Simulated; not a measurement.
Crystal: LaH3.

```xyz
4
Lattice="0.0000 2.7865 2.7865 2.7865 0.0000 2.7865 2.7865 2.7865 0.0000" Properties=species:S:1:pos:R:3 pbc="T T T"
La    0.0000    0.0000    0.0000
H     1.3932    1.3932    1.3932
H     4.1797    4.1797    4.1797
H     2.7865    2.7865    2.7865
```

The cell comes from a database or a generator and needn't be the stable form of this composition.

```yaml
Program: an electronic-structure code
Task: single point
Functional: PBE
Potentials_or_basis: built-in PAW
Cutoff: "420 eV (not typed: the program's choice for these potentials)"
k_mesh: 8 × 8 × 8
Occupations: fermi-dirac, width 0.05 eV
Spin: no spin polarisation
```

On this cell: pressure -0.2 GPa; largest force zero by symmetry; band gap on the k mesh none (metal or under the smearing width).

The same run follows on a disturbed copy (atoms moved at random, drawn with an rms of 0.05 Å):

```
La H
1.0
     0.00000    2.78648    2.78648
     2.78648    0.00000    2.78648
     2.78648    2.78648    0.00000
La H
1 3
Direct
  0.99539 0.00270 0.00574
  0.23309 0.26293 0.24473
  0.73854 0.76496 0.75413
  0.50580 0.50244 0.50080
```

What changes?

The energy (extrapolated to zero smearing) moves by +2.5 meV/atom; pressure -0.1 GPa; largest force 0.201 eV/Å; band gap on the k mesh none (metal or under the smearing width).

Forces on the atoms (eV/Å):
```
La   0.059 -0.180 -0.009
H    0.001  0.196  0.044
H   -0.095  0.065 -0.020
H    0.035 -0.081 -0.015
```

Stress tensor (GPa, compression positive):
```
-0.10  0.10  0.21
 0.10 -0.15  0.16
 0.21  0.16 -0.08
```

Of two timed runs behind this (PBE single point; inputs of 4 atoms), the shorter took 1.4 s of wall time and the longer 6.4 s, on 2 threads of Arm Neoverse V1. Launch command: `dft run input.yaml --threads 2 --pin off --max-ram 5120MiB --backend cpu --events-out ev --progress --plain --runs-dir out`. The hosts were shared, and the program was a development build.
